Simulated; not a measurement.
**Fitting the LDA energy curve of MnPt3**

```
Pt Mn
1.0
     3.90000    0.00000    0.00000
     0.00000    3.90000    0.00000
     0.00000    0.00000    3.90000
Pt Mn
3 1
Direct
  0.50000 0.50000 0.00000
  0.50000 0.00000 0.50000
  0.00000 0.50000 0.50000
  0.00000 0.00000 0.00000
```

The cell was scaled at fixed shape and fractions and run with an electronic-structure code, all-electron LAPW, scalar-relativistic; LDA, k mesh 7 × 7 × 7 on the cell of 4 atoms, fermi-dirac occupations of 0.05 eV, collinear spin, ferromagnetic start, no spin-orbit coupling. Energies are those that the program minimises, any entropy of the smearing included. For a metal such a mesh isn't converged to the digits shown. The magnetic state is the one that the start led to, which needn't be the lowest.

| V (Å³/atom) | energy over the lowest row (meV/atom) |
| --- | --- |
| 13.9400 | 3.72 |
| 14.2366 | 0.00 |
| 14.5332 | 6.61 |
| 14.8297 | ? |
| 15.1263 | 46.05 |
| 15.4229 | 76.78 |
| 15.7195 | 113.64 |

Task: Fit the third-order Birch-Murnaghan form, give V0, B0 and B′, and predict the energy left open.

Result: With y = (V0/V)^(2/3), E = E0 + (9 V0 B0/16) [(y - 1)³ B′ + (y - 1)² (6 - 4y)]. Least squares through the rows shown give V0 = 14.1892 Å³/atom, E0 = -0.14 meV, B0 = 272.9 GPa (1 eV/Å³ = 160.218 GPa) and B′ = 5.20, with a largest miss of 0.03 meV. At V = 14.8297 the form with these constants gives 22.34 meV; the run gave 22.33 meV an atom.

Time and hardware: a run of the LDA equation of state behind this (4 atoms in its input) needed 5.3 min (wall time) on 4 threads of AMD EPYC 7R43 (Zen 3). The host was shared with other jobs. The program was a development build.
